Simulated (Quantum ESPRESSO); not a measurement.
# TiTe under changes of volume

One of the cells (20.463 Å³/atom); the others are scaled copies at fixed shape and fractional positions:

```
CELL_PARAMETERS angstrom
3.84200 0.00000 0.00000
-1.92100 3.32727 0.00000
0.00000 0.00000 6.40300
ATOMIC_POSITIONS crystal
Te 0.66667 0.33333 0.75000
Te 0.33333 0.66667 0.25000
Ti 0.00000 0.00000 0.50000
Ti 0.00000 0.00000 0.00000
```

| Item | Value |
| --- | --- |
| Program | Quantum ESPRESSO 7.5 |
| Functional | PBE |
| Potentials or basis | SSSP 1.3 efficiency PBE |
| Cutoff | 748 eV |
| Density cutoff | 5987 eV |
| k mesh | 8 × 8 × 4 |
| Occupations | fermi-dirac, width 0.05 eV |
| Spin | no spin polarisation |

```csv
volume (Å³/atom),energy over the lowest point (meV/atom),pressure (GPa)
19.235,130.32,16.7
19.644,91.82,13.6
20.054,?,?
20.463,36.97,8.2
20.872,19.21,5.9
21.281,7.07,3.8
21.691,0.00,1.9
```

**Question.** What does the run at 20.054 Å³/atom give?

**Answer.** Energy over the lowest point 60.95 meV/atom; pressure 10.7 GPa.

Worked out: A Birch-Murnaghan fit of order 3 (a polynomial in V^(-2/3)) to the other rows has its minimum at 22.13 Å³/atom, just outside them, with B0 = V·E''(V) = 87 GPa and B' = 4.4 at fixed shape and positions, which overstates the stiffness. It gives 60.91 meV/atom at 20.054 Å³/atom, against the run's 60.95, and -dE/dV = 10.7 GPa, against 10.7.

Energies are extrapolated to zero smearing.

Cost: 7 timed runs behind this (PBE single point; inputs of 4 atoms) needed 71 to 77 s of wall time each (median 74 s), on one thread of Arm Neoverse V1. Launch command: `OMP_NUM_THREADS=1 pw.x -in pw.in > pw.out`. The hosts were shared with other jobs.
